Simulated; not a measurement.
BaAs2Pd2 under changes of volume

One of the cells (21.959 Å³/atom); the others are scaled copies at fixed shape and fractional positions:

```
Ba Pd As
1.0
    -2.26551    2.26551    5.34806
     2.26551   -2.26551    5.34806
     2.26551    2.26551   -5.34806
Ba Pd As
1 2 2
Direct
  0.00000 0.00000 0.00000
  0.75000 0.25000 0.50000
  0.25000 0.75000 0.50000
  0.36807 0.36807 0.00000
  0.63193 0.63193 0.00000
```

The cell is a database's computed one.

| Item | Value |
| --- | --- |
| Program | unnamed code |
| Functional | PBE |
| Potentials or basis | built-in PAW |
| Cutoff | 420 eV (not typed: the program's choice for these potentials) |
| k mesh | 8 × 8 × 8 |
| Occupations | fermi-dirac, width 0.05 eV |
| Spin | no spin polarisation |

```csv
volume (Å³/atom),energy over the lowest point (meV/atom),pressure (GPa),largest force (eV/Å)
20.642,16.15,5.0,0.362
21.081,5.51,2.9,0.222
21.520,?,?,?
21.959,0.00,-0.7,0.022
22.399,3.93,-2.1,0.125
22.838,11.67,-3.5,0.218
23.277,22.82,-4.6,0.299
```

Q: What does the run at 21.520 Å³/atom give?

A: Energy over the lowest point 0.34 meV/atom; pressure 1.0 GPa; largest force 0.094 eV/Å.

Worked out: A Birch-Murnaghan fit of order 3 (a polynomial in V^(-2/3)) to the other rows has its minimum at 21.77 Å³/atom with B0 = V·E''(V) = 82 GPa and B' = 4.9 at fixed shape and positions, which overstates the stiffness. It gives 0.34 meV/atom at 21.520 Å³/atom, against the run's 0.34, and -dE/dV = 1.0 GPa, against 1.0.

Energies are extrapolated to zero smearing.

Time and hardware: 7 timed runs behind this (PBE single point; inputs of 5 atoms) took 8.1 to 12 s of wall time each (median 11 s), on 2 threads of Arm Neoverse V1. Launch command: `dft run input.yaml --threads 2 --pin off --max-ram 5120MiB --backend cpu --events-out ev --progress --plain --runs-dir out`. The hosts were shared, and the program was a development build.
